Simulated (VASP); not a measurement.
# RbVBr3 under changes of volume

One of the cells (29.249 Å³/atom); the others are scaled copies at fixed shape and fractional positions:

```xyz
10
Lattice="7.3583 0.0000 0.0000 -3.6791 6.3725 0.0000 0.0000 0.0000 6.2379" Properties=species:S:1:pos:R:3 pbc="T T T"
Rb    3.6791    2.1242    1.5595
Rb    0.0000    4.2483    4.6784
Br    1.8388    1.0617    4.6784
Br   -1.8403    5.3108    1.5595
Br    3.6791    4.2492    4.6784
Br    1.8403    5.3108    1.5595
Br    5.5194    1.0617    4.6784
Br    0.0000    2.1233    1.5595
V     0.0000    0.0000    3.1189
V     0.0000    0.0000    0.0000
```

| Quantity | Value |
| --- | --- |
| Program | VASP 6.6.1 |
| Functional | PBE |
| Potentials or basis | VASP PAW PBE potentials, release 64 (Rb_sv, Br, V_sv) |
| Cutoff | 520 eV |
| k mesh | 4 × 4 × 5 |
| Occupations | fermi-dirac, width 0.05 eV |
| Spin | collinear spin, ferromagnetic start |
| Starting moments | [0.0, 0.0, 0.0, 0.0, 0.0, 0.0, 0.0, 0.0, 2.0, 2.0] μB |

| volume (Å³/atom) | energy over the lowest point (meV/atom) | pressure (GPa) | moment (μB per cell) | gap on the mesh (eV) | largest force (eV/Å) |
| --- | --- | --- | --- | --- | --- |
| 28.056 | 24.47 | 1.9 | 4.98 | none | 0.044 |
| 28.653 | 12.31 | 2.1 | 5.97 | 0.10 | 0.066 |
| 29.249 | 5.59 | 1.4 | 5.99 | 0.22 | 0.177 |
| 30.443 | 0.00 | 0.1 | 6.00 | 0.41 | 0.376 |
| 31.040 | ? | ? | ? | ? | ? |

Problem. What does the run at 31.040 Å³/atom give?

Solution. Energy over the lowest point 0.59 meV/atom; pressure -0.4 GPa; moment 6.00 μB per cell; gap on the mesh 0.49 eV; largest force 0.465 eV/Å.

Worked out: A Birch-Murnaghan fit of order 2 (a polynomial in V^(-2/3)) to the other rows has its minimum at 30.34 Å³/atom with B0 = V·E''(V) = 40 GPa at fixed shape and positions, which overstates the stiffness. It gives 1.94 meV/atom at 31.040 Å³/atom, against the run's 0.59, and -dE/dV = -0.9 GPa, against -0.4. The moment follows no smooth curve through the other rows.

Energies are extrapolated to zero smearing.

Caveats: an odd mesh through Γ misses points on the zone boundary, where band edges often lie (some runs); semilocal functionals often make such compounds metallic where correlation or magnetic order opens a gap, which also shifts bond lengths (some runs). Spin-orbit coupling on Br, Rb is left out.

A gap of «none» marks a metal or a gap under the smearing width.

Time and hardware: 5 timed runs behind this (PBE equation of state; inputs of 10 atoms) needed 6.6 to 12 min of wall time each (median 7.2 min), on one MPI rank of Intel Xeon Platinum 8559C (Emerald Rapids). Launch command: `mpirun -np 1 vasp_std > vasp.out`. The hosts were shared with other jobs, which can slow a run.
